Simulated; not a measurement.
# Strain and the gap of SiO2 (P3_121)

SiO2 (P3_121) from a database structure, relaxed with r2SCAN in a PAW code. The symmetry is P3_121 (No. 152, trigonal); conventional cell a = 4.920 Å, c = 5.415 Å, 12.61 Å³ an atom. Around Si lie 4 O at 1.61–1.62 Å; around O lie 2 Si at 1.61–1.62 Å.

The axes x, y and z are those of this cell:
```xyz
9
Lattice="4.9195 0.0000 0.0000 -2.4598 4.2605 0.0000 0.0000 0.0000 5.4150" Properties=species:S:1:pos:R:3 pbc="T T T"
Si    1.3064    2.2628    0.0000
Si   -1.1534    1.9977    3.6100
Si    2.3067    0.0000    1.8050
O     0.3081    1.7601    4.2476
O     0.7815    3.6472    0.6376
O    -1.0896    3.1136    2.4426
O     1.3702    1.1468    1.1674
O     3.2412    0.6132    2.9723
O     2.7679    2.5004    4.7773
```

Unstrained: With PBE the valence top lies at K and the conduction bottom at Γ, 5.946 eV higher; the smallest vertical gap, at Γ–A (0.10 of the way from Γ), is 6.232 eV. r2SCAN gives an indirect gap of 6.601 eV, from K to Γ; the least direct gap is 6.886 eV at Γ–A (0.10 of the way from Γ). HSE06 gives an indirect gap of 7.785 eV, from K to Γ; the least direct gap is 8.081 eV at Γ–A (0.10 of the way from Γ). Meshes: PBE 6×6×6, r2SCAN 6×6×6, HSE06 6×6×4. Strains are changes of length per length. After each strain the atoms were relaxed again with r2SCAN within the symmetry that the strain leaves, so tilts or polar shifts that break it weren't tested; points keep the names that they have in the unstrained zone. No spin polarisation and no zero-point or thermal motion.

Changes of the least gap in eV (an overlap counts as a negative gap):
```tsv
strain	volume change (%)	space group	PBE	r2SCAN	HSE06	energy rise, r2SCAN (meV/atom)
uniaxial -3.0 % along z	-3.0	P3_121	+0.065	+0.078	+0.077	4.1
uniaxial -2.0 % along z	-2.0	P3_121	+0.045	+0.054	+0.054	1.8
uniaxial -1.0 % along z	-1.0	P3_121	+0.025	+0.029	+0.029	0.5
uniaxial +1.0 % along z	+1.0	P3_121	-0.026	-0.032	-0.031	0.4
uniaxial +2.0 % along z	+2.0	P3_121	-0.056	-0.067	-0.066	1.6
uniaxial +3.0 % along z	+3.0	P3_121	-0.087	-0.105	-0.102	3.5
```

Uniaxial -3.0 % along z, other directions held. HSE06: the gap goes from 7.785 to 7.862 eV (+0.077 eV). Stress change with r2SCAN, compression positive: xx +0.53, yy +0.53, zz +3.49 GPa.

Uniaxial -2.0 % along z, other directions held. HSE06: the gap goes from 7.785 to 7.839 eV (+0.054 eV). Stress change with r2SCAN, compression positive: xx +0.28, yy +0.28, zz +2.23 GPa.

Uniaxial -1.0 % along z, other directions held. HSE06: the gap goes from 7.785 to 7.814 eV (+0.029 eV). Stress change with r2SCAN, compression positive: xx +0.14, yy +0.14, zz +1.12 GPa.

Uniaxial +1.0 % along z, other directions held. HSE06: the gap goes from 7.785 to 7.754 eV (-0.031 eV). Stress change with r2SCAN, compression positive: xx -0.12, yy -0.12, zz -1.05 GPa.

Uniaxial +2.0 % along z, other directions held. HSE06: the gap goes from 7.785 to 7.719 eV (-0.066 eV). Stress change with r2SCAN, compression positive: xx -0.21, yy -0.21, zz -2.05 GPa.

Uniaxial +3.0 % along z, other directions held. HSE06: the gap goes from 7.785 to 7.683 eV (-0.102 eV). Stress change with r2SCAN, compression positive: xx -0.26, yy -0.26, zz -3.02 GPa.

The meshes of the hybrids are coarse, so their gaps aren't converged to the digits shown.

Wall time of the runs with 9 atoms in the input: PBE single point (7 runs), 4.6 to 5.3 s each on 2 threads; r2SCAN single point (7 runs), 11 to 12 s each on 2 threads; HSE06 single point (7 runs), 51 to 65 s each on one NVIDIA H100 GPU, with 2 threads. They ran on 2 threads of AMD EPYC 7R13 (Zen 3), plus one NVIDIA H100 GPU for 7 of the runs. The times give a sense of scale, and aren't a controlled comparison. The hosts were shared, and the program was a development build.
